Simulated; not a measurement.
## Trial inputs on NiSb

All trials start from this input:

```yaml
crystal:
  lattice:
    - [3.9399999606, 0.0, 0.0]
    - [-1.9699999803, 3.4121400568, 0.0]
    - [0.0, 0.0, 5.14]
  atoms:
    - { symbol: Ni, position: [0.0, 0.0, 0.0], spin: 2.0 }
    - { symbol: Ni, position: [0.0, 0.0, 0.5], spin: 2.0 }
    - { symbol: Sb, position: [0.3333333333, 0.6666666667, 0.25] }
    - { symbol: Sb, position: [0.6666666667, 0.3333333333, 0.75] }
basis:
  ecutwfc: 420
kpoints:
  mp_grid: { grid: [6, 6, 4] }
hamiltonian:
  xc: pbe
scf:
  occupations: { method: gaussian, width: 0.1 }
  lower_state_search: "off"
output:
  forces: true
  stress: true
  eigenvalues: true
  populations: true
magnetization:
  spin_polarized: true
```

Command:

```bash
dft run input.yaml --threads 1 --pin off --max-ram 1331MiB --backend cpu --events-out ev --progress --plain --runs-dir out
```

The run converges in 13 SCF iterations on 21 irreducible k-points: pressure 2.70 GPa, no gap, cell moment 0.00 μB. It warns that the starting moments were lost.

These settings were drawn at random to show what each does; none of the numbers is a converged property of the crystal. Each trial's input is given as a difference from the reference's; energies are extrapolated to zero smearing where there is one, and pressure is positive in compression. Charged cells sit in a uniform background, and their pressures hang on that convention.

Trial 1 (volume scaled):

```diff
 crystal:
   lattice:
-    - [3.9399999606, 0.0, 0.0]
-    - [-1.9699999803, 3.4121400568, 0.0]
-    - [0.0, 0.0, 5.14]
+    - [3.8623045738, 0.0, 0.0]
+    - [-1.9311522869, 3.3448538781, 0.0]
+    - [0.0, 0.0, 5.0386410427]
   atoms:
-    - { symbol: Ni, position: [0.0, 0.0, 0.0], spin: 2.0 }
-    - { symbol: Ni, position: [0.0, 0.0, 0.5], spin: 2.0 }
+    - { symbol: Ni, position: [0.0, 0.0, 0.0] }
+    - { symbol: Ni, position: [0.0, 0.0, 0.5] }
 scf:
-  lower_state_search: "off"
 output:
-  populations: true
-magnetization:
-  spin_polarized: true
```

The run converges in 7 SCF iterations on 21 irreducible k-points: energy 42.4 meV per atom above the reference, pressure 11.29 GPa, no gap.

Trial 2:

```diff
 crystal:
   atoms:
-    - { symbol: Ni, position: [0.0, 0.0, 0.0], spin: 2.0 }
-    - { symbol: Ni, position: [0.0, 0.0, 0.5], spin: 2.0 }
+    - { symbol: Ni, position: [0.0, 0.0, 0.0] }
+    - { symbol: Ni, position: [0.0, 0.0, 0.5] }
 kpoints:
-  mp_grid: { grid: [6, 6, 4] }
+  mp_grid: { kspacing: 1.2 }
 scf:
-  occupations: { method: gaussian, width: 0.1 }
-  lower_state_search: "off"
+  occupations: { method: fermi_dirac }
+  self_checks: high
 output:
-  populations: true
+relax:
+  adjacent_minimum: "off"
+  f_tol: 0.01
+  max_steps: 10
+accuracy: medium
-magnetization:
-  spin_polarized: true
```

The relaxation ends after 1 step and 7 SCF iterations, 0.00 meV per atom in free energy under its start, at 17.28 Å³/atom: energy 127 meV per atom above the reference, pressure 5.27 GPa, no gap. It warns that the SCF threshold is loose for the stress.

Trial 3:

```diff
 crystal:
   atoms:
-    - { symbol: Ni, position: [0.0, 0.0, 0.0], spin: 2.0 }
-    - { symbol: Ni, position: [0.0, 0.0, 0.5], spin: 2.0 }
+    - { symbol: Ni, position: [0.0, 0.0, 0.0] }
+    - { symbol: Ni, position: [0.0, 0.0, 0.5] }
 basis:
-  ecutwfc: 420
+  ecutwfc: 260
 scf:
-  lower_state_search: "off"
+  eigensolver: { kind: davidson }
+  max_iter: 71
 output:
-  populations: true
-magnetization:
-  spin_polarized: true
```

The run converges in 7 SCF iterations on 21 irreducible k-points: energy 1.19 eV per atom above the reference, pressure 3.91 GPa, no gap. It warns that the cutoff lies under the recommended one, 420 eV for these potentials.

Trial 4:

```diff
 crystal:
   atoms:
-    - { symbol: Ni, position: [0.0, 0.0, 0.0], spin: 2.0 }
-    - { symbol: Ni, position: [0.0, 0.0, 0.5], spin: 2.0 }
+    - { symbol: Ni, position: [0.0, 0.0, 0.0] }
+    - { symbol: Ni, position: [0.0, 0.0, 0.5] }
 kpoints:
-  mp_grid: { grid: [6, 6, 4] }
+  mp_grid: { kspacing: 1.1 }
 hamiltonian:
-  xc: pbe
+  xc: pbesol
+  hubbard: { sites: [{ species: Ni, l: d, u: 3.1, j: 0.51 }] }
 scf:
-  occupations: { method: gaussian, width: 0.1 }
-  lower_state_search: "off"
+  occupations: { method: gaussian }
 output:
-  populations: true
-magnetization:
-  spin_polarized: true
```

The run converges in 12 SCF iterations on 4 irreducible k-points: pressure -1.68 GPa, no gap. It warns that the count of filled bands differs between k-points. Under a U the state reached may not be the lowest.

Trial 5:

```diff
 crystal:
   atoms:
-    - { symbol: Ni, position: [0.0, 0.0, 0.0], spin: 2.0 }
-    - { symbol: Ni, position: [0.0, 0.0, 0.5], spin: 2.0 }
+    - { symbol: Ni, position: [0.0, 0.0, 0.0] }
+    - { symbol: Ni, position: [0.0, 0.0, 0.5] }
+total_charge: 0.25
 basis:
-  ecutwfc: 420
+  ecutwfc: 230
 kpoints:
-  mp_grid: { grid: [6, 6, 4] }
+  mp_grid: { grid: [3, 3, 2], shift: [0.7, 0.25, 0.72] }
 hamiltonian:
-  xc: pbe
+  xc: rpbe
 scf:
-  lower_state_search: "off"
 output:
-  populations: true
-magnetization:
-  spin_polarized: true
```

The run converges in 9 SCF iterations on 18 irreducible k-points: pressure 5.73 GPa (with the neutralising background of the charged cell) (unreliable at so low a cutoff), largest force 0.141 eV/Å (unreliable too), no gap. It warns that the cutoff lies under the recommended one, 420 eV for these potentials; that the mesh lowers the symmetry. Forces of RPBE on these PAW sets can be off by 10 %.

Trial 6:

```diff
 crystal:
   atoms:
-    - { symbol: Ni, position: [0.0, 0.0, 0.0], spin: 2.0 }
-    - { symbol: Ni, position: [0.0, 0.0, 0.5], spin: 2.0 }
+    - { symbol: Ni, position: [0.0, 0.0, 0.0] }
+    - { symbol: Ni, position: [0.0, 0.0, 0.5] }
 basis:
-  ecutwfc: 420
+  ecutwfc: 500
 kpoints:
-  mp_grid: { grid: [6, 6, 4] }
+  mp_grid: { grid: [3, 3, 2] }
 hamiltonian:
-  xc: pbe
+  xc: r2scan
+  hubbard: { sites: [{ species: Ni, l: d, u: 5.7, j: 0.31 }] }
 scf:
-  lower_state_search: "off"
+  max_iter: 60
 output:
-  populations: true
-magnetization:
-  spin_polarized: true
```

The run converges in 11 SCF iterations on 6 irreducible k-points: pressure 0.88 GPa, no gap. It warns that the count of filled bands differs between k-points.

Trial 7 (origin moved):

```diff
 crystal:
   atoms:
-    - { symbol: Ni, position: [0.0, 0.0, 0.0], spin: 2.0 }
-    - { symbol: Ni, position: [0.0, 0.0, 0.5], spin: 2.0 }
-    - { symbol: Sb, position: [0.3333333333, 0.6666666667, 0.25] }
-    - { symbol: Sb, position: [0.6666666667, 0.3333333333, 0.75] }
+    - { symbol: Ni, position: [0.584, 0.949, 0.866] }
+    - { symbol: Ni, position: [0.584, 0.949, 1.366] }
+    - { symbol: Sb, position: [0.9173333333, 1.6156666667, 1.116] }
+    - { symbol: Sb, position: [1.2506666667, 1.2823333333, 1.616] }
 kpoints:
-  mp_grid: { grid: [6, 6, 4] }
+  mp_grid: { kspacing: 0.8 }
 scf:
-  lower_state_search: "off"
+  mixing: { beta: 0.85, preconditioner: local_kerker }
+  initial_density: { chi_scale: 0, normalization: atom }
+  max_iter: 59
 output:
-  populations: true
-magnetization:
-  spin_polarized: true
```

The run converges in 11 SCF iterations on 6 irreducible k-points: energy 54.3 meV per atom above the reference, pressure 4.95 GPa, no gap.

Trial 8 (one atom moved):

```diff
 crystal:
   atoms:
-    - { symbol: Ni, position: [0.0, 0.0, 0.0], spin: 2.0 }
-    - { symbol: Ni, position: [0.0, 0.0, 0.5], spin: 2.0 }
-    - { symbol: Sb, position: [0.3333333333, 0.6666666667, 0.25] }
+    - { symbol: Ni, position: [0.0, 0.0, 0.0] }
+    - { symbol: Ni, position: [0.0, 0.0, 0.5] }
+    - { symbol: Sb, position: [0.4602368879, 0.6666666667, 0.25] }
 scf:
-  lower_state_search: "off"
 output:
-  populations: true
-magnetization:
-  spin_polarized: true
```

The run converges in 7 SCF iterations on 60 irreducible k-points: energy 255 meV per atom above the reference, pressure 10.84 GPa, largest force 4.966 eV/Å, no gap.

Trial 9:

```diff
 crystal:
   atoms:
-    - { symbol: Ni, position: [0.0, 0.0, 0.0], spin: 2.0 }
-    - { symbol: Ni, position: [0.0, 0.0, 0.5], spin: 2.0 }
+    - { symbol: Ni, position: [0.0, 0.0, 0.0] }
+    - { symbol: Ni, position: [0.0, 0.0, 0.5] }
 kpoints:
-  mp_grid: { grid: [6, 6, 4] }
+  mp_grid: { grid: [6, 3, 1] }
 hamiltonian:
+  hubbard: { sites: [{ species: Ni, l: d, u_eff: 7.1 }] }
 scf:
-  lower_state_search: "off"
+  max_iter: 60
 output:
-  populations: true
-magnetization:
-  spin_polarized: true
```

The run converges in 11 SCF iterations on 8 irreducible k-points: pressure 1.24 GPa, largest force 0.138 eV/Å, no gap. It warns that the count of filled bands differs between k-points; that the mesh lowers the symmetry.

Trial 10:

```diff
 crystal:
   atoms:
-    - { symbol: Ni, position: [0.0, 0.0, 0.0], spin: 2.0 }
-    - { symbol: Ni, position: [0.0, 0.0, 0.5], spin: 2.0 }
+    - { symbol: Ni, position: [0.0, 0.0, 0.0] }
+    - { symbol: Ni, position: [0.0, 0.0, 0.5] }
 kpoints:
-  mp_grid: { grid: [6, 6, 4] }
+  mp_grid: { kspacing: 0.36 }
 hamiltonian:
-  xc: pbe
+  xc: pbesol
+  dispersion: d4
 scf:
-  lower_state_search: "off"
 output:
-  populations: true
-magnetization:
-  spin_polarized: true
```

The run converges in 7 SCF iterations on 21 irreducible k-points: pressure -5.40 GPa, no gap.

Trial 11:

```diff
 crystal:
   atoms:
-    - { symbol: Ni, position: [0.0, 0.0, 0.0], spin: 2.0 }
-    - { symbol: Ni, position: [0.0, 0.0, 0.5], spin: 2.0 }
+    - { symbol: Ni, position: [0.0, 0.0, 0.0], spin: -4.0 }
+    - { symbol: Ni, position: [0.0, 0.0, 0.5], spin: 4.0 }
 kpoints:
-  mp_grid: { grid: [6, 6, 4] }
+  mp_grid: { grid: [6, 6, 1] }
 hamiltonian:
-  xc: pbe
+  xc: pw92
+  dispersion: d3bj
 scf:
-  occupations: { method: gaussian, width: 0.1 }
+  occupations: { method: tetrahedron }
```

The run converges in 20 SCF iterations on 7 irreducible k-points: pressure -11.57 GPa, no gap, cell moment 0.00 μB. It warns that the printed bands weren't solved further after the SCF; that the dispersion damping is borrowed from another functional; that the starting moments were lost; that the state wasn't tested for a lower one; that forces and stress under tetrahedra may miss the energy's slope.

Trial 12:

```diff
 crystal:
   atoms:
-    - { symbol: Ni, position: [0.0, 0.0, 0.0], spin: 2.0 }
-    - { symbol: Ni, position: [0.0, 0.0, 0.5], spin: 2.0 }
+    - { symbol: Ni, position: [0.0, 0.0, 0.0] }
+    - { symbol: Ni, position: [0.0, 0.0, 0.5] }
 kpoints:
-  mp_grid: { grid: [6, 6, 4] }
+  mp_grid: { grid: [3, 3, 1] }
 hamiltonian:
-  xc: pbe
+  xc: blyp
+  hubbard: { sites: [{ site: 6, l: d, u_eff: 3.0 }], projectors: ortho-atomic }
 scf:
-  lower_state_search: "off"
+  mixing: { algorithm: anderson }
+  max_iter: 30
+  convergence: { dr2_threshold: "1e-8 eV" }
 output:
-  populations: true
```

The program refuses the input:

```text
Error: invalid value for `hamiltonian.hubbard.sites[].site`: index 6 out of range (n_sites = 4)
```

Next try, with these keys changed back:

```diff
 hamiltonian:
-  hubbard: { sites: [{ site: 6, l: d, u_eff: 3.0 }], projectors: ortho-atomic }
```

The run converges in 17 SCF iterations on 3 irreducible k-points: pressure 8.61 GPa, no gap, cell moment 0.00 μB. It warns that no starting moments were given; that the state wasn't tested for a lower one; that the SCF threshold is loose for the stress.

Timing: 13 of the runs behind this (inputs of 4 atoms) needed 0.72 to 5.5 s of wall time each (median 1.5 s), on one thread (processor not recorded). Of these: PBE relaxation, 0.72 s; RPBE single point, 1.1 s; PBE single point (5 runs), 0.95 to 5.5 s each; PBEsol+U single point, 1.5 s; PBE+U single point, 2 s; r2SCAN+U single point, 3 s. The times give a sense of scale, and aren't a controlled comparison. The program was a development build.
